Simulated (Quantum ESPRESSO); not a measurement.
# VH2 (Fm-3m) in Quantum ESPRESSO: reference runs

Aim: a first look at VH2 with PBE, on the cell as given and on a disturbed one.

Program: Quantum ESPRESSO 7.5. These are calculated values, not measurements. Logs are shortened: lines on timing, memory, paths and dates and some standing lists are left out, and cuts for length are marked.

## Step 1: The crystal as given

Symmetry: Fm-3m, No. 225, cubic system. The conventional cell has a = 4.271 Å, b = 4.271 Å, c = 4.271 Å, α = 90.00°, β = 90.00°, γ = 90.00°. Around V (site symmetry m-3m) lie 8 H at 1.85 Å. H (site symmetry -43m) has 4 V at 1.85 Å as nearest neighbours.

## Step 2: Single point, PBE, collinear spin, ferromagnetic start

The input, pw.in:

```
&CONTROL
  calculation = 'scf'
  prefix = 'pwscf'
  outdir = './tmp'
  pseudo_dir = './pseudo'
  tprnfor = .true.
  tstress = .true.
  disk_io = 'low'
/
&SYSTEM
  ibrav = 0
  nat = 3
  ntyp = 2
  ecutwfc = 60
  ecutrho = 480
  nbnd = 16
  occupations = 'smearing'
  smearing = 'fd'
  degauss = 0.00367493
  nspin = 2
  starting_magnetization(1) = 0.1538
  starting_magnetization(2) = 0
/
&ELECTRONS
  conv_thr = 6d-10
  electron_maxstep = 120
  mixing_beta = 0.3
/
ATOMIC_SPECIES
V     50.9415 v_pbe_v1.4.uspp.F.UPF
H      1.0080 H.pbe-rrkjus_psl.1.0.0.UPF
CELL_PARAMETERS angstrom
   0.0000000000    2.1355000000    2.1355000000
   2.1355000000    0.0000000000    2.1355000000
   2.1355000000    2.1355000000    0.0000000000
ATOMIC_POSITIONS crystal
V      0.0000000000    0.0000000000    0.0000000000
H      0.7500000000    0.7500000000    0.7500000000
H      0.2500000000    0.2500000000    0.2500000000
K_POINTS automatic
11 11 11 0 0 0
```

The input, pp_density.in:

```
&INPUTPP
  prefix = 'pwscf'
  outdir = './tmp'
  filplot = 'density.dat'
  plot_num = 0
/
&PLOT
  nfile = 1
  filepp(1) = 'density.dat'
  iflag = 3
  output_format = 6
  fileout = 'density.cube'
/
```

The input, pp_potential.in:

```
&INPUTPP
  prefix = 'pwscf'
  outdir = './tmp'
  filplot = 'potential.dat'
  plot_num = 11
/
&PLOT
  nfile = 1
  filepp(1) = 'potential.dat'
  iflag = 3
  output_format = 6
  fileout = 'potential.cube'
/
```

The input, pp_spin.in:

```
&INPUTPP
  prefix = 'pwscf'
  outdir = './tmp'
  filplot = 'spin.dat'
  plot_num = 6
/
&PLOT
  nfile = 1
  filepp(1) = 'spin.dat'
  iflag = 3
  output_format = 6
  fileout = 'spin.cube'
/
```

Potentials or basis: SSSP 1.3 efficiency PBE.

Command:

```sh
> OMP_NUM_THREADS=1 pw.x -in pw.in > pw.out
> OMP_NUM_THREADS=1 pp.x -in pp_density.in > pp_density.out
> OMP_NUM_THREADS=1 pp.x -in pp_potential.in > pp_potential.out
> OMP_NUM_THREADS=1 pp.x -in pp_spin.in > pp_spin.out
```

pw.out:

```text
This program is part of the open-source Quantum ESPRESSO suite
     for quantum simulation of materials; please cite
[... 9 lines left out ...]
     --------------------
     sticks:   dense  smooth     PW     G-vecs:    dense   smooth      PW
     Sum        1069     547    163                23409     8363    1459

     Using Slab Decomposition

     bravais-lattice index     =            0
     lattice parameter (alat)  =       5.7071  a.u.
     unit-cell volume          =     131.4393 (a.u.)^3
     number of atoms/cell      =            3
     number of atomic types    =            2
     number of electrons       =        15.00
     number of Kohn-Sham states=           16
     kinetic-energy cutoff     =      60.0000  Ry
     charge density cutoff     =     480.0000  Ry
     scf convergence threshold =      6.0E-10
     mixing beta               =       0.3000
     number of iterations used =            8  plain     mixing
     Exchange-correlation= PBE
                           (   1   4   3   4   0   0   0)

     celldm(1)=   5.707073  celldm(2)=   0.000000  celldm(3)=   0.000000
     celldm(4)=   0.000000  celldm(5)=   0.000000  celldm(6)=   0.000000

     crystal axes: (cart. coord. in units of alat)
               a(1) = (   0.000000   0.707107   0.707107 )
               a(2) = (   0.707107   0.000000   0.707107 )
               a(3) = (   0.707107   0.707107   0.000000 )

     reciprocal axes: (cart. coord. in units 2 pi/alat)
               b(1) = ( -0.707107  0.707107  0.707107 )
               b(2) = (  0.707107 -0.707107  0.707107 )
               b(3) = (  0.707107  0.707107 -0.707107 )

     PseudoPot. # 1 for V  read from file:
     v_pbe_v1.4.uspp.F.UPF
     Pseudo is Ultrasoft + core correction, Zval = 13.0
     Generated by new atomic code, or converted to UPF format
     Using radial grid of  853 points,  6 beta functions with:
                l(1) =   0
                l(2) =   0
                l(3) =   1
                l(4) =   1
                l(5) =   2
                l(6) =   2
     Q(r) pseudized with  8 coefficients,  rinner =    1.100   1.100   1.100
                                                       1.100   1.100

     PseudoPot. # 2 for H  read from file:
     H.pbe-rrkjus_psl.1.0.0.UPF
     Pseudo is Ultrasoft, Zval =  1.0
     Generated using "atomic" code by A. Dal Corso  v.5.1
     Using radial grid of  929 points,  2 beta functions with:
                l(1) =   0
                l(2) =   0
     Q(r) pseudized with 0 coefficients

     atomic species   valence    mass     pseudopotential
     V                13.00    50.94150     V ( 1.00)
     H                 1.00     1.00800     H ( 1.00)

     Starting magnetic structure
     atomic species   magnetization
     V               0.154
     H               0.000

     48 Sym. Ops., with inversion, found

   Cartesian axes

     site n.     atom                  positions (alat units)
         1        V      tau(   1) = (   0.0000000   0.0000000   0.0000000  )
         2        H      tau(   2) = (   1.0606602   1.0606602   1.0606602  )
         3        H      tau(   3) = (   0.3535534   0.3535534   0.3535534  )

     number of k points=    56  Fermi-Dirac smearing, width (Ry)=  0.0037
                       cart. coord. in units 2pi/alat
        k(    1) = (   0.0000000   0.0000000   0.0000000), wk =   0.0007513
        k(    2) = (   0.0642824   0.0642824  -0.0642824), wk =   0.0060105
        k(    3) = (   0.1285649   0.1285649  -0.1285649), wk =   0.0060105
        k(    4) = (   0.1928473   0.1928473  -0.1928473), wk =   0.0060105
        k(    5) = (   0.2571297   0.2571297  -0.2571297), wk =   0.0060105
        k(    6) = (   0.3214122   0.3214122  -0.3214122), wk =   0.0060105
[... 48 lines left out ...]
        k(   55) = (  -0.0642824  -0.4499770   0.7071068), wk =   0.0180316
        k(   56) = (   0.0000000  -0.3856946   0.6428243), wk =   0.0180316

     Dense  grid:    23409 G-vectors     FFT dimensions: (  40,  40,  40)

     Smooth grid:     8363 G-vectors     FFT dimensions: (  30,  30,  30)

     Check: negative core charge=   -0.000008
     Generating pointlists ...
     new r_m :   0.2526 (alat units)  1.4416 (a.u.) for type    1
     new r_m :   0.2526 (alat units)  1.4416 (a.u.) for type    2

     Initial potential from superposition of free atoms

     starting charge      14.9988, renormalised to      15.0000

     negative rho (up, down):  2.593E-04 1.892E-04
     Starting wfcs are   12 randomized atomic wfcs +    4 random wfcs

     Self-consistent Calculation

     iteration #  1     ecut=    60.00 Ry     beta= 0.30
     Davidson diagonalization with overlap
     ethr =  1.00E-02,  avg # of iterations =  4.1

     negative rho (up, down):  2.374E-04 2.557E-04

     total energy              =    -147.42459127 Ry
     estimated scf accuracy    <       0.16585090 Ry

     total magnetization       =     1.14 Bohr mag/cell
     absolute magnetization    =     1.18 Bohr mag/cell

     iteration #  2     ecut=    60.00 Ry     beta= 0.30
     Davidson diagonalization with overlap
     ethr =  1.11E-03,  avg # of iterations =  1.2

     negative rho (up, down):  1.977E-04 3.951E-04

     total energy              =    -147.44221225 Ry
     estimated scf accuracy    <       0.02410810 Ry

     total magnetization       =     1.16 Bohr mag/cell
     absolute magnetization    =     1.22 Bohr mag/cell

     iteration #  3     ecut=    60.00 Ry     beta= 0.30
     Davidson diagonalization with overlap
     ethr =  1.61E-04,  avg # of iterations =  1.5

     negative rho (up, down):  1.463E-04 9.724E-04

     total energy              =    -147.44508620 Ry
     estimated scf accuracy    <       0.00922464 Ry

     total magnetization       =     1.06 Bohr mag/cell
     absolute magnetization    =     1.12 Bohr mag/cell

     iteration #  4     ecut=    60.00 Ry     beta= 0.30
     Davidson diagonalization with overlap
     ethr =  6.15E-05,  avg # of iterations =  1.3

     negative rho (up, down):  1.663E-04 7.437E-04

     total energy              =    -147.44838639 Ry
     estimated scf accuracy    <       0.00203304 Ry

     total magnetization       =     0.81 Bohr mag/cell
     absolute magnetization    =     0.87 Bohr mag/cell

     iteration #  5     ecut=    60.00 Ry     beta= 0.30
     Davidson diagonalization with overlap
     ethr =  1.36E-05,  avg # of iterations =  1.9

     negative rho (up, down):  2.052E-04 3.167E-04

     total energy              =    -147.45149300 Ry
     estimated scf accuracy    <       0.00070480 Ry

     total magnetization       =     0.48 Bohr mag/cell
     absolute magnetization    =     0.53 Bohr mag/cell

     iteration #  6     ecut=    60.00 Ry     beta= 0.30
     Davidson diagonalization with overlap
     ethr =  4.70E-06,  avg # of iterations =  1.8

     negative rho (up, down):  2.623E-04 2.594E-04

     total energy              =    -147.45156577 Ry
     estimated scf accuracy    <       0.00031485 Ry

     total magnetization       =     0.25 Bohr mag/cell
     absolute magnetization    =     0.28 Bohr mag/cell

     iteration #  7     ecut=    60.00 Ry     beta= 0.30
     Davidson diagonalization with overlap
     ethr =  2.10E-06,  avg # of iterations =  2.3

     negative rho (up, down):  1.695E-04 6.904E-04

     total energy              =    -147.44330237 Ry
     estimated scf accuracy    <       0.00007468 Ry

     total magnetization       =     0.00 Bohr mag/cell
     absolute magnetization    =     0.04 Bohr mag/cell

     iteration #  8     ecut=    60.00 Ry     beta= 0.30
     Davidson diagonalization with overlap
     ethr =  4.98E-07,  avg # of iterations =  2.5

     negative rho (up, down):  2.225E-04 2.953E-04

     total energy              =    -147.45049756 Ry
     estimated scf accuracy    <       0.00100095 Ry

     total magnetization       =     0.53 Bohr mag/cell
     absolute magnetization    =     0.57 Bohr mag/cell

     iteration #  9     ecut=    60.00 Ry     beta= 0.30
     Davidson diagonalization with overlap
     ethr =  4.98E-07,  avg # of iterations =  2.1

     negative rho (up, down):  2.617E-04 2.587E-04

     total energy              =    -147.45248511 Ry
     estimated scf accuracy    <       0.00031503 Ry

     total magnetization       =     0.20 Bohr mag/cell
     absolute magnetization    =     0.22 Bohr mag/cell

     iteration # 10     ecut=    60.00 Ry     beta= 0.30
     Davidson diagonalization with overlap
     ethr =  4.98E-07,  avg # of iterations =  2.0

     negative rho (up, down):  2.637E-04 2.567E-04

     total energy              =    -147.45378064 Ry
     estimated scf accuracy    <       0.00000976 Ry

     total magnetization       =    -0.00 Bohr mag/cell
     absolute magnetization    =     0.01 Bohr mag/cell

     iteration # 11     ecut=    60.00 Ry     beta= 0.30
     Davidson diagonalization with overlap
     ethr =  6.51E-08,  avg # of iterations =  1.5

     negative rho (up, down):  2.582E-04 2.616E-04

     total energy              =    -147.45378000 Ry
     estimated scf accuracy    <       0.00000963 Ry

     total magnetization       =    -0.02 Bohr mag/cell
     absolute magnetization    =     0.02 Bohr mag/cell

     iteration # 12     ecut=    60.00 Ry     beta= 0.30
     Davidson diagonalization with overlap
     ethr =  6.42E-08,  avg # of iterations =  2.0

     negative rho (up, down):  2.567E-04 2.627E-04

     total energy              =    -147.45379592 Ry
     estimated scf accuracy    <       0.00000072 Ry

     total magnetization       =     0.01 Bohr mag/cell
     absolute magnetization    =     0.01 Bohr mag/cell

     iteration # 13     ecut=    60.00 Ry     beta= 0.30
     Davidson diagonalization with overlap
     ethr =  4.77E-09,  avg # of iterations =  2.0

     negative rho (up, down):  2.608E-04 2.591E-04

     total energy              =    -147.45378936 Ry
     estimated scf accuracy    <       0.00000420 Ry

     total magnetization       =     0.02 Bohr mag/cell
     absolute magnetization    =     0.02 Bohr mag/cell

     iteration # 14     ecut=    60.00 Ry     beta= 0.30
     Davidson diagonalization with overlap
     ethr =  4.77E-09,  avg # of iterations =  2.1

     negative rho (up, down):  2.606E-04 2.593E-04

     total energy              =    -147.45380283 Ry
     estimated scf accuracy    <       0.00000013 Ry

     total magnetization       =    -0.01 Bohr mag/cell
     absolute magnetization    =     0.01 Bohr mag/cell

     iteration # 15     ecut=    60.00 Ry     beta= 0.30
     Davidson diagonalization with overlap
     ethr =  8.71E-10,  avg # of iterations =  1.0

     negative rho (up, down):  2.602E-04 2.597E-04

     total energy              =    -147.45380286 Ry
     estimated scf accuracy    <       0.00000005 Ry

     total magnetization       =    -0.00 Bohr mag/cell
     absolute magnetization    =     0.00 Bohr mag/cell

     iteration # 16     ecut=    60.00 Ry     beta= 0.30
     Davidson diagonalization with overlap
     ethr =  3.01E-10,  avg # of iterations =  2.0

     negative rho (up, down):  2.598E-04 2.601E-04

     total energy              =    -147.45380282 Ry
     estimated scf accuracy    <          4.4E-09 Ry

     total magnetization       =    -0.00 Bohr mag/cell
     absolute magnetization    =     0.00 Bohr mag/cell

     iteration # 17     ecut=    60.00 Ry     beta= 0.30
     Davidson diagonalization with overlap
     ethr =  2.94E-11,  avg # of iterations =  2.1

     negative rho (up, down):  2.599E-04 2.600E-04

     total energy              =    -147.45380305 Ry
     estimated scf accuracy    <          2.4E-09 Ry

     total magnetization       =     0.00 Bohr mag/cell
     absolute magnetization    =     0.00 Bohr mag/cell

     iteration # 18     ecut=    60.00 Ry     beta= 0.30
     Davidson diagonalization with overlap
     ethr =  1.63E-11,  avg # of iterations =  2.0

     negative rho (up, down):  2.599E-04 2.600E-04

     Magnetic moment per site  (integrated on atomic sphere of radius R)
     atom   1 (R=0.253)  charge=  9.4509  magn=  0.0002
     atom   2 (R=0.253)  charge=  1.1654  magn= -0.0000
     atom   3 (R=0.253)  charge=  1.1654  magn= -0.0000

     End of self-consistent calculation

     Number of k-points >= 100: set verbosity='high' to print the bands.

     the Fermi energy is    13.0997 ev

!    total energy              =    -147.45380307 Ry
     estimated scf accuracy    <          2.0E-10 Ry
     smearing contrib. (-TS)   =      -0.00092140 Ry
     internal energy E=F+TS    =    -147.45288167 Ry

     The total energy is F=E-TS. E is the sum of the following terms:
     one-electron contribution =     -58.16004622 Ry
     hartree contribution      =      34.40772225 Ry
     xc contribution           =     -21.12473428 Ry
     ewald contribution        =    -102.57582342 Ry

     total magnetization       =     0.00 Bohr mag/cell
     absolute magnetization    =     0.00 Bohr mag/cell

     convergence has been achieved in  18 iterations

     negative rho (up, down):  2.599E-04 2.600E-04

     Forces acting on atoms (cartesian axes, Ry/au):

     atom    1 type  1   force =     0.00000000    0.00000000    0.00000000
     atom    2 type  2   force =     0.00000000   -0.00000000   -0.00000000
     atom    3 type  2   force =     0.00000000    0.00000000    0.00000000

     Total force =     0.000000     Total SCF correction =     0.000000

     Computing stress (Cartesian axis) and pressure

     negative rho (up, down):  2.599E-04 2.600E-04
          total   stress  (Ry/bohr**3)                   (kbar)     P=      -70.81
  -0.00048138  -0.00000000   0.00000000          -70.81       -0.00        0.00
  -0.00000000  -0.00048138   0.00000000           -0.00      -70.81        0.00
   0.00000000   0.00000000  -0.00048138            0.00        0.00      -70.81

=------------------------------------------------------------------------------=
   JOB DONE.
=------------------------------------------------------------------------------=
```

It took 58 s on 1 thread of Arm Neoverse V1, shared host; peak memory 0.14 GiB.

Results:

| Property | Result |
| --- | --- |
| Free energy | -2006.2112 eV |
| Pressure | -7.1 GPa |
| Band gap on the k mesh | none (metal or under the smearing width) |
| Net moment | 0.00 μB per cell |
| Absolute moment | 0.00 μB per cell |
| Valence electrons inside the program's atomic spheres | V 9.45; H 1.17 |

## Step 3: Single point, PBE, collinear spin, ferromagnetic start (atoms moved at random, drawn with an rms of 0.05 Å)

pw.in, as its differences from that of step 2:

```diff
@@ -7,3 +7,3 @@
   tstress = .true.
-  disk_io = 'low'
+  disk_io = 'nowf'
 /
@@ -36,5 +36,5 @@
 ATOMIC_POSITIONS crystal
-V      0.0000000000    0.0000000000    0.0000000000
-H      0.7500000000    0.7500000000    0.7500000000
-H      0.2500000000    0.2500000000    0.2500000000
+V     -0.0090260000   -0.0131640000    0.0204870000
+H      0.7468070000    0.7383480000    0.7505970000
+H      0.2331700000    0.2625400000    0.2554210000
 K_POINTS automatic
```

Potentials or basis: SSSP 1.3 efficiency PBE.

Command:

```sh
> OMP_NUM_THREADS=1 pw.x -in pw.in > pw.out
```

Wall time 9.6 min (1 thread of Arm Neoverse V1, shared host); peak memory 0.45 GiB.

The run converged. Its results:

- Free energy: -2006.1931 eV
- Pressure: -6.8 GPa
- Largest force: 0.447 eV/Å
- Band gap on the k mesh: none (metal or under the smearing width)
- Net moment: 0.00 μB per cell
- Absolute moment: 0.00 μB per cell
- Valence electrons inside the program's atomic spheres: V 9.24; H 1.09

Forces in eV/Å, atoms in the order of the input:
```
V   -0.043 -0.356  0.267
H    0.234  0.116 -0.063
H   -0.191  0.240 -0.204
```

Stress tensor (GPa, compression positive):
```
-6.75 -0.67  0.59
-0.67 -6.83 -2.07
 0.59 -2.07 -6.76
```

Levels at points of the mesh, in eV from the Fermi level:
Spin up:
```csv
k point,band 5,band 6,band 7,band 8,band 9,band 10
"(0.00, 0.00, 0.00)",-11.34,-1.05,-0.95,-0.93,0.71,0.71
```
Spin down:
```csv
k point,band 5,band 6,band 7,band 8,band 9,band 10
"(0.00, 0.00, 0.00)",-11.34,-1.05,-0.95,-0.93,0.71,0.71
```
